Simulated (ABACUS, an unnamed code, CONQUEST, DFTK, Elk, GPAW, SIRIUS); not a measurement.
# The bulk modulus of Cu

Symmetry: Fm-3m, No. 225, cubic system. Conventional cell: a = 3.615 Å, b = 3.615 Å, c = 3.615 Å, α = 90.00°, β = 90.00°, γ = 90.00°. Cu (site symmetry m-3m) has 12 Cu at 2.56 Å as nearest neighbours.

```tsv
rung	level	program and potentials	cutoff (eV)	k mesh	smearing	spin	core time	chip	bulk modulus (GPa)	miss	notes
GGA	PBE	unnamed code, unnamed-code PAW (earlier soft set)	420	13 × 13 × 13	fermi-dirac 0.05	off	5.7 s	Intel Xeon	141.9	+2.1 %	-
GGA + dispersion	revPBE+D3(zero damping)	GPAW, the program's PAW data sets (release 1.2.1) made for this functional	600	13 × 13 × 13	fermi-dirac 0.05	off	-	AMD EPYC 9R45 Zen 5	166.4	+19.7 %	this data set often lies off other programs
GGA	revPBE	ABACUS, PseudoDojo NC SR 0.5 PBE stringent, plane waves	1429	10 × 10 × 10	fermi-dirac 0.05	off	-	Intel Xeon Gold 6455B Sapphire Rapids	(a)	?	potentials made for PBE; fit through 4 volumes
GGA	WC	GPAW, PAW data sets generated for this functional	600	13 × 13 × 13	fermi-dirac 0.05	off	-	Arm Neoverse V2	162.8	+17.1 %	this data set often lies off other programs
GGA + dispersion	BLYP+D3(BJ)	GPAW, PAW data sets generated for this functional	600	13 × 13 × 13	fermi-dirac 0.05	off	-	Arm Neoverse V1	173.6	+24.9 %	this data set often lies off other programs
GGA	AM05	GPAW, PAW data sets generated for this functional	600	13 × 13 × 13	fermi-dirac 0.05	off	-	INTEL XEON PLATINUM 8581C Emerald Rapids	162.1	+16.6 %	this data set often lies off other programs
GGA + dispersion	PBE+D3(BJ)	GPAW, GPAW PAW data sets (gpaw-data 1.2.1)	600	13 × 13 × 13	fermi-dirac 0.05	off	-	Arm Neoverse V1	164.0	+18.0 %	this data set often lies off other programs
GGA	PBEsol	ABACUS, PseudoDojo NC SR 0.4.1 PBEsol standard, plane waves	1252	13 × 13 × 13	fermi-dirac 0.05	off	-	Intel Xeon 6975P-C Granite Rapids	171.7	+23.5 %	-
GGA	PBEsol	DFTK, SG15 1.2 (PBE)	1225	9 × 9 × 9	fermi-dirac 0.05	off	-	AMD EPYC 9R45 Zen 5	169.8	+22.2 %	potentials made for PBE
GGA + dispersion	PBE+D3(zero damping)	SIRIUS, all-electron FP-LAPW, apw+lo standard	-	13 × 13 × 13	fermi-dirac 0.05	off	-	Arm Neoverse V2	169.8	+22.2 %	-
GGA	PBE	SIRIUS, all-electron FP-LAPW, apw+lo standard	-	13 × 13 × 13	fermi-dirac 0.05	off	-	Arm Neoverse V2	141.7	+1.9 %	-
GGA + dispersion	PBE+D4	SIRIUS, all-electron FP-LAPW, apw+lo standard	-	13 × 13 × 13	fermi-dirac 0.05	off	-	Arm Neoverse V2	169.3	+21.8 %	-
GGA	PBEsol	SIRIUS, all-electron FP-LAPW, apw+lo standard	-	13 × 13 × 13	fermi-dirac 0.05	off	-	Intel Xeon Platinum 8259CL Skylake/Cascade Lake	173.8	+25.0 %	-
GGA	PBEsol	Elk, all-electron APW+lo, large basis	-	13 × 13 × 13	fermi-dirac 0.05	off	-	Arm Neoverse V1	(b)	?	-
GGA	PBE	unnamed code, all-electron LAPW, relativistic spinors	-	10 × 10 × 10	gaussian 0.025	SOC, no magnetisation	4.4 min	AMD EPYC 7R43 Zen 3	(c)	?	-
GGA	PBE	CONQUEST, PseudoDojo NC PBE, DZ, grid of 32 × 32 × 40 points	-	10 × 10 × 7	fermi-dirac 0.05	off	-	Intel Xeon Platinum 8488C Sapphire Rapids	135.7	-2.4 %	atomic basis; cell of 2 atoms; noisy fit
```

Times are single runs on shared hosts and different chips, so they are rough; meshes, cutoffs and the tasks' sizes weigh on the time. Task: equation of state. Smearing widths are in eV. The cell comes from a database and isn't always the measured one. For a metal such meshes aren't converged. Meshes differ between rows, which moves values too. Meshes are those of the run's cell of 1 atom unless a note names another. Misses use the values as printed. Runs on faulty files, with rough fits or with known faults for this quantity aren't shown.

Measured: 139 GPa (pmc:10161880, doi:10.1107/S160057752300108X). The runs are for a static lattice.

Question: Estimate the values left out from the other rows.

Answer: (a) 126.9 GPa, miss -8.7 %; (b) 168.7 GPa, miss +21.4 %; (c) 140.1 GPa, miss +0.8 %.
